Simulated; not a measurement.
Write the native input for the program that does the following.

- Task: relaxation of cell and atoms
- Functional: PBE0
- Potentials or basis: built-in PAW
- Cutoff: 420 eV (not typed: the program's choice for these potentials)
- k mesh: 5 × 5 × 5
- Occupations: fermi-dirac, width 0.05 eV
- Spin: no spin polarisation

Crystal: LiO.

```
O Li
1.0
     2.53812    0.00000    0.00000
     0.00000    2.53812    0.00000
     0.00000    0.00000    2.53812
O Li
1 1
Direct
  0.00000 0.00000 0.00000
  0.50000 0.50000 0.50000
```

The cell comes from a database or a generator and needn't be the stable form of this composition.

These files were run (other wordings do the same):

input

```
crystal:
  lattice:
    - [2.538121, 0.0, 0.0]
    - [0.0, 2.538121, 0.0]
    - [0.0, 0.0, 2.538121]
  atoms:
    - { symbol: O, position: [0.0, 0.0, 0.0] }
    - { symbol: Li, position: [0.5, 0.5, 0.5] }
hamiltonian:
  xc: pbe0
  pseudopotentials: { kind: paw }
kpoints:
  mp_grid: { grid: [5, 5, 5] }
scf:
  occupations: { method: fermi_dirac, width: 0.05 }
output:
  forces: true
  stress: true
  eigenvalues: true
  write_density: true
  write_potential: true
  elf: true
  volumetric_format: npy
relax:
  f_tol: 0.01
  max_steps: 40
  cell: { stress_tol: 0.05 }
```

It gave:

```yaml
Relaxed_volume: 7.21 Å³/atom
Relaxed_cell: a = 2.434 Å, b = 2.434 Å, c = 2.434 Å, α = 90.00°, β = 90.00°, γ = 90.00°
Space_group_after_relaxing_to_0.05_Å: Pm-3m (No. 221)
Energy_gained_by_relaxing: 35.5 meV/atom
Ionic_steps: 7
Pressure_after_relaxing: 0.0 GPa
Band_gap_on_the_k_mesh: none (metal or under the smearing width)
```

Caveat: the k mesh is coarse (spacing up to 0.50 Å⁻¹), so the values aren't converged, least of all with exact exchange; the plane-wave basis is chosen anew once the cell has moved, so the energies of steps on either side of that aren't comparable; the pressure holds a Pulay correction of +0.5 GPa for the finite cutoff; an odd number of electrons without spin polarisation forces a metal; a magnetic or distorted state may lie lower; the PAW data sets come from PBE, with cores solved anew for the run's functional, which leaves a small shift of forces and pressure.

It took 52 s on 1 × NVIDIA H100 80GB HBM3 with 2 threads of AMD EPYC 7R13 Processor (Zen 3) (shared host), peak memory 1.4 GiB.
